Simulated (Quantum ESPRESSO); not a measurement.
An input for Quantum ESPRESSO 7.5 (AgI (Iodargyrite)):

The input pw.in:

```
&CONTROL
  calculation = 'scf'
  prefix = 'pwscf'
  outdir = './tmp'
  pseudo_dir = './pseudo'
  tprnfor = .true.
  tstress = .true.
  disk_io = 'nowf'
/
&SYSTEM
  ibrav = 0
  nat = 4
  ntyp = 5
  ecutwfc = 60
  ecutrho = 440
  nbnd = 36
  input_dft = 'pbesol'
  occupations = 'smearing'
  smearing = 'fd'
  degauss = 0.00367493
/
&ELECTRONS
  conv_thr = 8d-10
  electron_maxstep = 75
  mixing_beta = 0.5
/
ATOMIC_SPECIES
I    126.9045 I.pbe-n-kjpaw_psl.0.2.UPF
Ag   107.8682 Ag_ONCV_PBE-1.0.oncvpsp.upf
CELL_PARAMETERS angstrom
   4.5900000000    0.0000000000    0.0000000000
  -2.2950000000    3.9750566034    0.0000000000
   0.0000000000    0.0000000000    7.5200000000
ATOMIC_POSITIONS crystal
I      0.3333333333    0.6666666667    0.5000000000
I      0.6666666667    0.3333333333    0.0000000000
Ag     0.3333333333    0.6666666667    0.1300000000
Ag     0.6666666667    0.3333333333    0.6300000000
K_POINTS automatic
7 7 4 0 0 0
```

Potentials or basis: SSSP 1.3 efficiency PBE.

Launch:

```console
$ OMP_NUM_THREADS=1 mpirun -n 2 pw.x -nk 2 -in pw.in > pw.out
```

Question: Does this run start?

Answer: The run stopped without a result. It printed:

pw.out:

```text
This program is part of the open-source Quantum ESPRESSO suite
     for quantum simulation of materials; please cite
         "P. Giannozzi et al., J. Phys.:Condens. Matter 21 395502 (2009);
         "P. Giannozzi et al., J. Phys.:Condens. Matter 29 465901 (2017);
         "P. Giannozzi et al., J. Chem. Phys. 152 154105 (2020);
     in publications or presentations arising from this work. More details at

 %%%%%%%%%%%%%%%%%%%%%%%%%%%%%%%%%%%%%%%%%%%%%%%%%%%%%%%%%%%%%%%%%%%%%%%%%%%%%%
     Error in routine  card_atomic_species (5010):
     cannot read atomic specie from: CELL_PARAMETERS angstrom
 %%%%%%%%%%%%%%%%%%%%%%%%%%%%%%%%%%%%%%%%%%%%%%%%%%%%%%%%%%%%%%%%%%%%%%%%%%%%%%

     stopping ...

"abort". This may have caused other processes in the application to be
```

Cost: the PBEsol single point behind this (4 atoms in its input) lasted 0.83 s of wall time on 2 MPI ranks of Intel Xeon at 2.5 GHz (Skylake/Cascade Lake). The host was shared with other jobs, which can slow a run.
